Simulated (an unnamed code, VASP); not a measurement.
## Two plane-wave programs on ScAl2

Contents of INCAR:

```
ALGO = Normal ; EDIFF = 1E-7
ENCUT = 520 ; GGA = PE
ISIF = 2 ; ISMEAR = -1
LASPH = True ; LCHARG = True
LELF = True ; LREAL = False
LVHAR = True ; LWAVE = False
NBANDS = 26 ; NELM = 100
PREC = Accurate ; SIGMA = 0.05
```

KPOINTS

```
k-points
0
Gamma
  6 6 6
```

Contents of POSCAR:

```
ScAl2
1.0
    0.0000000000      3.7776526849      3.7776526849
    3.7776526849      0.0000000000      3.7776526849
    3.7776526849      3.7776526849      0.0000000000
Sc Al
2 4
Direct
    0.2620830000      0.2545210000      0.2472990000
    0.0126500000      0.0013000000     -0.0072180000
    0.6102530000      0.6270770000      0.1262230000
    0.6230700000      0.1299610000      0.6124210000
    0.1202950000      0.6291400000      0.6264250000
    0.6267990000      0.6142260000      0.6316400000
```

input.yaml

```yaml
crystal:
  lattice:
    - [0.0, 3.7776526849, 3.7776526849]
    - [3.7776526849, 0.0, 3.7776526849]
    - [3.7776526849, 3.7776526849, 0.0]
  atoms:
    - { symbol: Sc, position: [0.262083, 0.254521, 0.247299] }
    - { symbol: Sc, position: [0.01265, 0.0013, -0.007218] }
    - { symbol: Al, position: [0.610253, 0.627077, 0.126223] }
    - { symbol: Al, position: [0.62307, 0.129961, 0.612421] }
    - { symbol: Al, position: [0.120295, 0.62914, 0.626425] }
    - { symbol: Al, position: [0.626799, 0.614226, 0.63164] }
hamiltonian:
  xc: pbe
  pseudopotentials: { kind: paw }
kpoints:
  mp_grid: { grid: [6, 6, 6] }
scf:
  occupations: { method: fermi_dirac, width: 0.05 }
output:
  forces: true
  stress: true
  eigenvalues: true
```

Change from the starting cell: atoms moved at random, drawn with an rms of 0.05 Å.

Alike in both runs: task single point; functional PBE; k mesh 6 × 6 × 6; occupations fermi-dirac, width 0.05 eV; no spin polarisation.

|  | VASP | unnamed code |
| --- | --- | --- |
| version | VASP 6.6.1 | unnamed code |
| potentials or method | VASP PAW PBE potentials, release 64 (Sc_sv, Al) | unnamed-code PAW |
| plane-wave cutoff (eV) | 520 | 420 |
| valence electrons in the cell | 34 | 34 |

|  | VASP | unnamed code | unnamed code less VASP |
| --- | --- | --- | --- |
| gap on the k mesh at the Fermi level (eV) | none | none | - |
| pressure (GPa) | 1.4 | 1.4 | -0.04 |
| largest component of the traceless stress (GPa) | 0.15 | 0.15 | -0.001 |
| rms of the force components (eV/Å) | 0.212 | 0.211 | -0.0010 |

Atom by atom the forces differ by 0.001 eV/Å (rms over components). A gap of «none» marks a metal or a gap that the smearing closes.

Cost of the runs:

- unnamed code: 9.1 s of wall time on 2 threads of an Arm Neoverse V2, started by `dft run input.yaml --threads 2 --pin off --max-ram 5120MiB --backend cpu --events-out ev --progress --plain --runs-dir out`.

Each run was timed once on a host shared with other jobs, which can slow it. A time includes anything else that the run computed. The unnamed code was a development build.
